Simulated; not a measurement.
## MnO: predicting SCF behaviour

MnO is taken as a measured crystal structure (space group Fm-3m), 2 atoms in the cell. Source: COD entry 1514099; the sample's temperature and pressure aren't taken into account, and it need not be the stable phase.

```
Mn O
1.0
     0.00000    2.22300    2.22300
     2.22300    0.00000    2.22300
     2.22300    2.22300    0.00000
Mn O
1 1
Cartesian
  0.0000 0.0000 0.0000
  2.2230 2.2230 2.2230
```

Atoms are numbered from 1 in the order listed.

Level of theory: DFT, LDA+U, PAW, plane waves, scalar-relativistic.

* Hubbard term (Dudarev form): U − J = 6.2 eV on Mn d, on Löwdin-orthonormalised all-electron atomic orbitals
* Plane-wave cutoff: 420 eV
* k-point mesh: 9×9×9 (Γ-centred)
* Occupations: Fermi–Dirac smearing, 0.05 eV
* Spin: collinear, starting moments Mn1 4.50 μB

Moments by site are taken inside atomic spheres; the rest lies between them.

The starting density is a sum of atomic densities. β is the mixing step of the charge; the magnetisation has a step of its own, which the program sets unless it is named.

A static U favours moments and orbital order; the result depends on U and need not be the measured state. With one magnetic atom in the cell its copies can only be parallel; orders in a larger cell may lie lower. Only one magnetic start was run, with no search, so the state need not be the lowest.

Default run: converged in 9 iterations, spin-polarised, site moments Mn1 4.29 μB, total 5.00 μB per cell, a gap of 0.54 eV on the k-mesh. The search for lower states is off, and runs that name a mixer don't switch to direct minimisation.

Q: Change to Anderson, β 0.5, backtracking line search (limit 70 iterations). Does it converge, and to what?

A: Converged in 11 iterations: the same free energy.

Q: What happens with Anderson, β 0.2, history 8, no preconditioner (limit 70 iterations)?

A: Converged in 12 iterations: the same free energy.

Q: Change to Broyden, β 0.1, history 2, no preconditioner (limit 70 iterations). Does it converge, and to what?

A: Converged in 22 iterations: the same free energy.

Q: Outcome with linear mixing, β 0.3, no preconditioner (limit 70 iterations)?

A: Converged in 24 iterations: the same free energy.

Q: Outcome with 1 band beyond the filled ones (limit 70 iterations)?

A: Input refused. inconsistent input (scf.n_extra_bands): n_bands = 12 cannot host the net starting moment |Σ_I m_I| = 4.5000 μB: with N_el = 21 the majority spin channel must hold (N_el + |M|)/2 = 12.7500 electrons at no more than one per band — at least 13 bands (12 bands cap the reachable moment at 2·n_bands − N_el = 3.0000 μB) [...]

Q: Rank these settings by the iterations they needed, fewest first.
A. MSR1 mixing, preconditioner LDOS
B. Anderson, β 0.5, backtracking line search
C. linear mixing, β 0.3, no preconditioner
D. Broyden, β 0.1, history 2, no preconditioner
E. Anderson, β 0.2, history 8, no preconditioner

A: A (9), B (11), E (12), D (22), C (24).

Timing: 6 of the runs behind this (inputs of 2 atoms) needed 1.7 to 2.5 s of wall time each (median 1.9 s), on 2 threads of Arm Neoverse V1. Launch command: `dft run input.yaml --threads 2 --pin off --max-ram 5120MiB --backend cpu --events-out ev --progress --plain --runs-dir out`. The machines were shared, so the times are rough. The program was a development build.
